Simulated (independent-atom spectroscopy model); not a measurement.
## LuCuSn: microprobe k-ratios

Material: LuCuSn, density 9.721 g/cm³ (from a DFT-relaxed cell). Simulated microprobe data: single-scattering Monte Carlo (8000 tracks, Dirac elastic cross sections, Joy-Luo stopping), k-ratios against notional pure-element standards, absorption on the way out, no fluorescence or Coster-Kronig feeding. H to Be give no line.

Input settings:

```yaml
task: "epma"
elements: ["Lu", "Cu", "Sn"]
counts: [1, 1, 1]
density: 9.721   # g/cm^3
beam_energy: 20.0   # keV
take_off_angle: 40   # deg
```

Beam 20 keV at normal incidence, take-off angle 40°.

```
 line  mass share (%)  k-ratio  k / mass fraction  escaping fraction  mean depth (nm)
Lu Lα            49.0    0.457               0.93               0.94              220
Cu Kα            17.8    0.195               1.10               0.95              220
Sn Lα            33.2    0.287               0.86               0.73              270
```

Run: 0.83 s of CPU time on 1 thread of Intel(R) Xeon(R) Processor @ 2.60GHz (shared host), peak memory 0.87 GiB. The time includes the standards where they had not yet been cached.
